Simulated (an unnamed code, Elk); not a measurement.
BaTiO3: computed DOS

```cif
data_structure
_symmetry_space_group_name_H-M 'R3m:H'
_symmetry_Int_Tables_number 160
_cell_length_a 5.6553
_cell_length_b 5.6553
_cell_length_c 6.9532
_cell_angle_alpha 90.000
_cell_angle_beta 90.000
_cell_angle_gamma 120.000
_cell_volume 192.59
loop_
_atom_site_label
_atom_site_type_symbol
_atom_site_symmetry_multiplicity
_atom_site_Wyckoff_symbol
_atom_site_fract_x
_atom_site_fract_y
_atom_site_fract_z
_atom_site_occupancy
Ba1 Ba 3 a 0.00000 0.00000 0.00000 1
Ti1 Ti 3 a 0.33333 0.66667 0.18067 1
O1 O 9 b 0.17003 0.34007 0.32157 1
```

The runs use the primitive cell with vectors (2.828, 1.633, 2.318), (-2.828, 1.633, 2.318), (0.000, -3.265, 2.318) Å, to which the k mesh refers.

The cell is COD entry 9014756, as deposited and not checked against the literature; nothing was relaxed.

No spin–orbit coupling, which matters for the heavy atoms here.

Level of theory: Elk 11.2.3 with local patches, DFT, PBE, all-electron APW+lo, Dirac cores, scalar-relativistic bands.

Numerical set-up: a Γ-centred 6×6×6 k mesh, Fermi–Dirac smearing of 0.0816 eV, R·Kmax = 8 on the mean sphere radius, lmax = 10, no spin polarisation; local orbitals for empty d or f shells were added to the species files; the unnamed code's LAPW agrees with Elk's plain run of this crystal within 0.15 eV in the gap (where the two part, Elk's levels and gaps are left out).

States per eV and cell, averaged over 0.6 eV, from -4.5 to 4.0 eV, with energies (bin centres) from the valence-band top; empty bins are left out. The partial columns, the largest 3 alone, are parts inside the muffin-tin spheres by angular momentum, or the part between the spheres (interstitial), summed over atoms of an element.

```
E (eV)  total   O p  interstitial  Ti d
  -4.3   0.74  0.33          0.31  0.06
  -3.7   3.39  1.50          1.37  0.39
  -3.1   4.13  1.84          1.64  0.48
  -2.6   6.63  3.00          2.73  0.49
  -2.0   4.24  2.01          1.70  0.29
  -1.4   2.62  1.42          1.00  0.10
  -0.8   6.39  3.78          2.26  0.13
  -0.2   2.92  1.83          0.98  0.03
   0.3   0.08  0.05          0.03  0.00
   2.1   0.02  0.00          0.01  0.01
   2.6   1.17  0.09          0.32  0.75
   3.2   2.72  0.27          0.65  1.76
   3.8   5.02  0.60          1.03  3.33
```

(1) Which of the resolved shells contributes most in the top eV of the valence band?

(2) Where is the centre of the filled Ti d states between -14 eV and the top of the filled states?

## Answers

(1) O p, with 61 % of all states there; Ba p follows with 2 %.

(2) -2.75 eV from the valence-band top.

Wall-clock times with 5 atoms in the input: unnamed code, 2.2 min on 2 threads of Arm Neoverse V2. The times give a sense of scale. The hosts were shared, and the unnamed code was a development build.
